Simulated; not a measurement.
## Mg on a Ga site in GaP

Level of theory: PBEsol, collinear spin where a state has unpaired electrons to hold, scalar-relativistic; plane waves to 420 eV (PAW set soft_2), k-mesh 2×2×2 shifted by half a step.

The relaxed host crystal (Kohn–Sham gap 1.45 eV over the whole zone):

```cif
data_structure
_symmetry_space_group_name_H-M 'P 1'
_symmetry_Int_Tables_number 1
_cell_length_a 3.8456
_cell_length_b 3.8456
_cell_length_c 3.8456
_cell_angle_alpha 60.000
_cell_angle_beta 60.000
_cell_angle_gamma 60.000
_cell_volume 40.21
loop_
_atom_site_label
_atom_site_type_symbol
_atom_site_fract_x
_atom_site_fract_y
_atom_site_fract_z
_atom_site_occupancy
Ga1 Ga 0.00000 0.00000 0.00000 1
P1 P 0.25000 0.25000 0.25000 1
```

Supercell of 32 atoms, rows of the matrix [[-1,3,-1],[3,-1,-1],[-1,-1,-1]] times the cell vectors; Mg on a Ga site at (0.000, 0.000, 0.000) in fractions of the cell above. Atoms are relaxed at the host's cell; charged cells sit in a uniform background.

Distances from the Mg atom (Å), by shell of the perfect crystal:

```
shell  perfect crystal  charge 0  charge -1
  4 P             2.35      2.48       2.45
```

```json
{"charge": "0", "moment of the cell (μB)": "0.50", "moment on Mg (μB)": "0.01", "gap of the cell on the mesh (eV)": "0.00", "carriers": "in a band of the host or near its edge"}
{"charge": "-1", "moment of the cell (μB)": "0.00", "moment on Mg (μB)": "0.00", "gap of the cell on the mesh (eV)": "1.96", "carriers": "none in the bands"}
```

On this mesh the host's own supercell has a gap of 2.18 eV.

At charge 0 a carrier lies in a band of the host or at its edge (levels aligned by the semicore states), so it isn't shown to be bound to the defect (semilocal functionals spread carriers too far and can miss a bound one), and no level is taken from that state.

Question: Where are the charge-transition levels, and which charge is stable?

Answer: No transition between neighbouring charges can be given. At the valence band top the charges 0 and -1 tie once band filling is counted. Lowest charge for a Fermi level at mid gap: -1, at the conduction band bottom: -1 (among the charges 0, -1). With the Fermi level at the valence band top the state -1 costs 0.90 eV, and 0.17 eV with the Fermi level at mid gap, which lies 0.73 eV above the valence band top; atoms are taken from and to the elements' standard states.

No formation energy is given for the neutral state, since the neutral cell holds a carrier in a band.

Relaxed cell at charge -1:

```
GaP Mg_Ga charge -1
1.0
     5.4384   -5.4384    5.4384
    -5.4384    5.4384    5.4384
    -5.4384   -5.4384   -5.4384
Mg Ga P
1 15 16
Direct
  0.2500 0.2500 0.5000
  0.4987 0.2500 0.2466
  0.7500 0.2500 0.0000
  0.9966 0.4987 0.5000
  0.2500 0.4987 0.2466
  0.9966 0.2500 0.7487
  0.7500 0.7500 0.5000
  0.5034 0.5034 0.0022
  0.7522 0.5034 0.7534
  0.0013 0.7478 0.2513
  0.4987 0.9966 0.5000
  0.2500 0.7500 0.0000
  0.7478 0.0013 0.2513
  0.5034 0.7522 0.7534
  0.0013 0.0013 0.9978
  0.2500 0.9966 0.7487
  0.2500 0.9897 0.5000
  0.4974 0.9994 0.2494
  0.7520 0.0026 0.0020
  0.9897 0.2500 0.5000
  0.2500 0.2500 0.2397
  0.9994 0.9994 0.7474
  0.7480 0.5006 0.5000
  0.5006 0.2500 0.9980
  0.7480 0.2500 0.7506
  0.9994 0.4974 0.2494
  0.5006 0.7480 0.5000
  0.2500 0.5006 0.9980
  0.7520 0.7520 0.2526
  0.5103 0.5103 0.7603
  0.0026 0.7520 0.0020
  0.2500 0.7480 0.7506
```

Caveats: semilocal functionals make gaps too small, which shifts levels too; small supercell, so energies and levels can be off by tenths of an eV; the atoms kept the symmetry of the start, so a distorted state could lie lower; the program doubts the potential alignment, as is usual in cells this small.

Timing: 6 of the runs behind this took 1.3 to 43 s of wall time each (median 4.9 s), on 8 threads of Arm Neoverse V2. Among them: PBEsol cell relaxation (2 atoms), 1.8 s; PBEsol single point (32 atoms), 4.2 s; PBEsol phonon run, 5.6 s; PBEsol relaxation (2 runs, 32 atoms), 19 to 43 s each. Launch command: `dft run input.yaml --threads 8 --pin off --max-ram 16384MiB --backend cpu --events-out ev --progress --plain --runs-dir out`. This isn't a like-for-like benchmark. The machines were shared, so the times are rough. The program was a development build.
